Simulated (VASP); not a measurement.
HgO, 6 atoms in the cell. Symmetry: P3_121, No. 152, trigonal system. Conventional cell: a = 3.787 Å, b = 3.787 Å, c = 9.257 Å, α = 90.00°, β = 90.00°, γ = 120.00°. Around Hg (site symmetry 2) lie 2 O at 2.16 Å. Around O (site symmetry 2) lie 2 Hg at 2.16 Å. The cell comes from a database or a generator and needn't be the stable form of this composition. The cell isn't the ideal one: volume scaled by 1.15.

| Item | Value |
| --- | --- |
| Program | VASP 6.6.1 |
| Task | atomic charges |
| Functional | optB86b-vdW |
| Potentials or basis | VASP PAW PBE potentials, release 64 (Hg, O) |
| Cutoff | 520 eV |
| k mesh | 9 × 9 × 3 |
| Occupations | gaussian, width 0.05 eV |
| Spin | no spin polarisation |
| Further INCAR settings | ALGO = Fast; EDIFF = 1e-06 |

Potentials or basis: VASP PAW PBE potentials, release 64 (Hg, O).

Run with:

```console
$ cat potpaw_PBE.64/Hg/POTCAR potpaw_PBE.64/O/POTCAR > POTCAR
$ mpirun -np 1 vasp_std > vasp.out
```

Hardware: 1 thread of Intel(R) Xeon(R) Platinum 8488C (Sapphire Rapids), on a shared host.

Question: How long does it take, and how much memory?

Answer: Run time: 2.1 min on 1 thread of Intel(R) Xeon(R) Platinum 8488C (Sapphire Rapids), with other jobs on the host, peak memory 0.57 GiB. Counts: scf iterations 15, k points 31.
